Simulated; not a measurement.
Mg5Se:

```
CELL_PARAMETERS angstrom
5.42047 -1.72051 0.00000
5.42047 1.72051 0.00000
-2.39049 0.00000 7.55143
ATOMIC_POSITIONS crystal
Se 0.58323 0.58323 0.70353
Mg 0.27959 0.27959 0.67299
Mg 0.95013 0.95013 0.45440
Mg 0.65687 0.65687 0.29167
Mg 0.33964 0.33964 0.10467
Mg 0.02386 0.02386 0.93941
```

The cell comes from a database or a generator and needn't be the stable form of this composition.

| Property | Result |
| --- | --- |
| Program | unnamed code |
| Task | single point |
| Functional | PBEsol |
| Potentials or basis | built-in PAW |
| Cutoff | 420 eV (not typed: the program's choice for these potentials) |
| k mesh | 8 × 8 × 4 |
| Occupations | fermi-dirac, width 0.05 eV |
| Spin | no spin polarisation |

On this cell: pressure -1.0 GPa; largest force 0.112 eV/Å; band gap on the k mesh none (metal or under the smearing width).

The same run follows on a disturbed copy (atoms moved at random, drawn with an rms of 0.05 Å):

```
Se Mg
1.0
     5.42047   -1.72051    0.00000
     5.42047    1.72051    0.00000
    -2.39049    0.00000    7.55143
Se Mg
1 5
Direct
  0.57849 0.57759 0.70673
  0.28275 0.28379 0.67318
  0.95824 0.94095 0.44737
  0.65552 0.66154 0.29073
  0.33661 0.34038 0.10963
  0.00178 0.03747 0.94163
```

Task: What changes?

Result: The energy (extrapolated to zero smearing) moves by +5.9 meV/atom; pressure -1.1 GPa; largest force 0.385 eV/Å; band gap on the k mesh none (metal or under the smearing width).

Forces on the atoms (eV/Å):
```
Se   0.082  0.025 -0.126
Mg  -0.206  0.011 -0.017
Mg   0.146  0.070  0.349
Mg  -0.081  0.008  0.075
Mg  -0.014  0.003 -0.186
Mg   0.071 -0.116 -0.096
```

Stress tensor (GPa, compression positive):
```
-1.80 -0.01  0.17
-0.01 -0.38 -0.11
 0.17 -0.11 -1.22
```

Caveats: the PAW data sets come from PBE, with cores solved anew for the run's functional, which leaves a small shift of forces and pressure.

Of two timed runs behind this (PBEsol single point; inputs of 6 atoms), the shorter took 32 s of wall time and the longer 72 s, on one thread of Intel Xeon at 2.3 GHz. Launch command: `dft run input.yaml --threads 1 --pin off --max-ram 3584MiB --backend cpu --events-out ev --progress --plain --runs-dir out`. The hosts were shared, and the program was a development build.
